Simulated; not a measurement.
Bulk crystal (SrPb) after relaxation:

```cif
data_structure
_symmetry_space_group_name_H-M 'P 1'
_symmetry_Int_Tables_number 1
_cell_length_a 6.7171
_cell_length_b 6.7171
_cell_length_c 4.6981
_cell_angle_alpha 90.000
_cell_angle_beta 90.000
_cell_angle_gamma 135.127
_cell_volume 149.56
loop_
_atom_site_label
_atom_site_type_symbol
_atom_site_fract_x
_atom_site_fract_y
_atom_site_fract_z
_atom_site_occupancy
Sr1 Sr 0.86653 0.13347 0.75000 1
Sr2 Sr 0.13347 0.86653 0.25000 1
Pb1 Pb 0.58484 0.41516 0.75000 1
Pb2 Pb 0.41516 0.58484 0.25000 1
```

Miller indices refer to the conventional cell of Cmcm (No. 63), a = 5.127 Å, b = 12.417 Å, c = 4.698 Å, α = 90.00°, β = 90.00°, γ = 90.00°.

The (010) slab of 8 planes, 10.3 Å thick with 15 Å of vacuum as cut; outer planes Pb (top) and Pb (bottom).

Level of theory: DFT PBE, scalar-relativistic, plane waves, PAW. Plane waves to 420 eV, a k mesh through Γ of 8×7×1 on the computed 8-atom cell and Gaussian smearing (0.10 eV); no spin polarisation. The cell repeats along c with a dipole correction in the vacuum.

With the atoms at the bulk's places:

For the slab as cut, the surface energy (mean of both faces) is 0.81 J/m² and the work function is 4.23 eV.

(1) What changes when all atoms relax within this surface cell and its symmetry?

Spin-orbit coupling is left out, which matters for the bands of heavy elements.

Answers

(1) The energy falls by 0.014 J/m² a face, and the largest move is 0.18 Å.

For the relaxed slab, the surface energy (mean of both faces) is 0.80 J/m² and the work function is 4.12 eV.

```json
{"plane (bottom to top)": "1", "atoms": "Pb", "spacing to next, bulk (Å)": "0.604", "relaxed (Å)": "0.414", "change (%)": "-31.4"}
{"plane (bottom to top)": "2", "atoms": "Sr", "spacing to next, bulk (Å)": "2.894", "relaxed (Å)": "3.030", "change (%)": "+4.7"}
{"plane (bottom to top)": "3", "atoms": "Sr", "spacing to next, bulk (Å)": "0.604", "relaxed (Å)": "0.676", "change (%)": "+11.9"}
{"plane (bottom to top)": "4", "atoms": "Pb", "spacing to next, bulk (Å)": "2.107", "relaxed (Å)": "2.060", "change (%)": "-2.2"}
{"plane (bottom to top)": "5", "atoms": "Pb", "spacing to next, bulk (Å)": "0.604", "relaxed (Å)": "0.676", "change (%)": "+11.9"}
{"plane (bottom to top)": "6", "atoms": "Sr", "spacing to next, bulk (Å)": "2.894", "relaxed (Å)": "3.030", "change (%)": "+4.7"}
{"plane (bottom to top)": "7", "atoms": "Sr", "spacing to next, bulk (Å)": "0.604", "relaxed (Å)": "0.414", "change (%)": "-31.4"}
{"plane (bottom to top)": "8", "atoms": "Pb", "spacing to next, bulk (Å)": "", "relaxed (Å)": "", "change (%)": ""}
```

Wall-clock times, where recorded: PBE single point (2 runs, 4 to 8 atoms), 13 to 85 s each; PBE relaxation (8 atoms), 6.7 min; PBE cell relaxation (4 atoms), 13 min. They ran on one thread of Intel Xeon 6975P-C (Granite Rapids) or Intel Xeon at 2.5 GHz (Skylake/Cascade Lake), where recorded. Launch command of the longest: `dft run input.yaml --threads 1 --pin off --max-ram 2560MiB --backend cpu --events-out ev --progress --plain --runs-dir out`. The times give a sense of scale, and aren't a controlled comparison. Some hosts were shared, so the times are rough. The program was a development build.
